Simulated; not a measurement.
Crystal: CuPd (Skaergaardite).

```xyz
2
Lattice="2.9880 0.0000 0.0000 0.0000 2.9880 0.0000 0.0000 0.0000 2.9880" Properties=species:S:1:pos:R:3 pbc="T T T"
Pd    1.4940    1.4940    1.4940
Cu    0.0000    0.0000    0.0000
```

Program: an electronic-structure code. Alike in all runs: no spin polarisation; cell as given; k mesh 9 × 9 × 9; cutoff (eV) 296; basis error allowed 0.001 eV/atom.

Problem. Order these runs on this cell by their pressure, lowest first.
A. level LDA; potentials or basis all-electron LAPW, scalar-relativistic; smearing fermi-dirac 0.05 eV
B. level PBEsol; potentials or basis all-electron LAPW, non-relativistic; smearing fermi-dirac 0.05 eV
C. level PBEsol; potentials or basis all-electron LAPW, scalar-relativistic; smearing gaussian 0.05 eV

Solution. A (-10.5 GPa), C (-4.6 GPa), B (2.4 GPa).

Caveats: relativity is left out, which matters for the heavier elements (some runs).

Not every run made on this cell is shown here.

Run times: 3 timed runs behind this (inputs of 2 atoms) took 4.6 to 14 s of wall time each, on one thread of various AMD EPYC, Arm Neoverse and Intel Xeon processors. The hosts were shared, and the program was a development build.
